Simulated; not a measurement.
## LaSe: phonons with PBEsol

The system is LaSe.

```xyz
2
Lattice="0.0000 3.0300 3.0300 3.0300 0.0000 3.0300 3.0300 3.0300 0.0000" Properties=species:S:1:pos:R:3 pbc="T T T"
La    0.0000    0.0000    0.0000
Se    3.0300    3.0300    3.0300
```

```yaml
Program: an electronic-structure code
Task: phonons
Functional: PBEsol
Potentials_or_basis: built-in PAW
Cutoff: "420 eV (not typed: the program's choice for these potentials)"
k_mesh: 6 × 6 × 6
Occupations: fermi-dirac, width 0.05 eV
Spin: no spin polarisation
q_mesh: 2 × 2 × 2
Path: "[[\"G\", \"X\", \"W\", \"K\", \"G\", \"L\", \"U\", \"W\", \"L\", \"K\"], [\"U\", \"X\"]]"
Points_for_each_segment_of_the_path: 8
```

The band gap on the k mesh is none (metal or under the smearing width). The highest phonon frequency is 182 cm⁻¹.

Levels at points of the mesh, in eV from the Fermi level:
```
             k point  band 9  band 10  band 11  band 12  band 13  band 14  band 15  band 16  band 17  band 18
  (0.00, 0.00, 0.00)  -16.86   -14.21    -3.00    -3.00    -3.00     0.02     0.02     0.02     0.93     0.93
 (0.00, 0.00, -0.50)  -16.90   -12.87    -5.71    -4.54    -4.54     0.86     1.23     1.23     1.52     1.52
(0.00, -0.50, -0.50)  -17.07   -14.04    -3.78    -3.18    -3.18    -1.88     1.36     1.37     1.48     1.48
```

Phonon frequencies in cm⁻¹ (negative: imaginary):
```tsv
q point	frequencies
(0.000, 0.000, 0.000)	0 0 0 182 182 182
(0.000, 0.000, -0.500)	97 104 104 150 150 158
(0.000, -0.500, -0.500)	67 67 75 166 170 170
```

Run time: 15 s on 2 threads of Intel(R) Xeon(R) 6975P-C (Granite Rapids), on a shared host, peak memory 0.61 GiB.

Caveat: the q mesh is small, so phonon branches between its points and thermal values are rough; some levels weren't fully converged. Spin-orbit coupling is left out, which matters for the levels of La.
